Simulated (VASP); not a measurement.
Wanted: the native input for a VASP 6.6.1 run.

- Task: band structure
- Functional: LAK
- Potentials or basis: VASP PAW PBE potentials, release 64 (Hg, S)
- Cutoff: 520 eV
- k mesh: 8 × 8 × 8
- Occupations: fermi-dirac, width 0.05 eV
- Spin: no spin polarisation
- Further INCAR settings: ALGO = Normal; EDIFF = 1e-06

The structure of HgS lies in POSCAR:

```
HgS
1.0
    0.0000000000      2.9258500000      2.9258500000
    2.9258500000      0.0000000000      2.9258500000
    2.9258500000      2.9258500000      0.0000000000
Hg S
1 1
Direct
    0.0000000000      0.0000000000      0.0000000000
    0.7500000000      0.7500000000      0.7500000000
```

Measurements of this composition are mostly on another form, of space group No. 152.

The input as run:

INCAR

```
SYSTEM = HgS
ALGO = Normal
EDIFF = 1E-6
ENCUT = 520
ISIF = 2
ISMEAR = -1
LASPH = .True.
LCHARG = .False.
LMIXTAU = .True.
LREAL = .False.
LWAVE = .False.
METAGGA = LAK
NELM = 60
PREC = Accurate
SIGMA = 0.05
```

KPOINTS

```
k-points
0
Gamma
  8 8 8
  0 0 0
```

KPOINTS_OPT

```
path GXWKGLUWLK,UX
15
line-mode
reciprocal
 0.0000000000  0.0000000000  0.0000000000  G
 0.5000000000  0.0000000000  0.5000000000  X

 0.5000000000  0.0000000000  0.5000000000  X
 0.5000000000  0.2500000000  0.7500000000  W

 0.5000000000  0.2500000000  0.7500000000  W
 0.3750000000  0.3750000000  0.7500000000  K

 0.3750000000  0.3750000000  0.7500000000  K
 0.0000000000  0.0000000000  0.0000000000  G

 0.0000000000  0.0000000000  0.0000000000  G
 0.5000000000  0.5000000000  0.5000000000  L

 0.5000000000  0.5000000000  0.5000000000  L
 0.6250000000  0.2500000000  0.6250000000  U

 0.6250000000  0.2500000000  0.6250000000  U
 0.5000000000  0.2500000000  0.7500000000  W

 0.5000000000  0.2500000000  0.7500000000  W
 0.5000000000  0.5000000000  0.5000000000  L

 0.5000000000  0.5000000000  0.5000000000  L
 0.3750000000  0.3750000000  0.7500000000  K

 0.6250000000  0.2500000000  0.6250000000  U
 0.5000000000  0.0000000000  0.5000000000  X
```

Potentials or basis: VASP PAW PBE potentials, release 64 (Hg, S).

Command:

```console
$ cat potpaw_PBE.64/Hg/POTCAR potpaw_PBE.64/S/POTCAR > POTCAR
$ mpirun -np 1 vasp_std > vasp.out
```

Results of the run:

```json
{"Pressure": "6.5 GPa", "Band gap on the k mesh": "0.11 eV, direct", "Band gap along the path": "0.11 eV, direct"}
```

Caveat: the PAW data sets were made with another functional, which shifts forces and pressure a little; spin-orbit coupling is left out, which moves the levels of the heavy elements.

Run time: 3.1 min on 1 thread of Intel(R) Xeon(R) Platinum 8175M CPU @ 2.50GHz (Skylake/Cascade Lake), with other jobs on the host, peak memory 0.2 GiB.
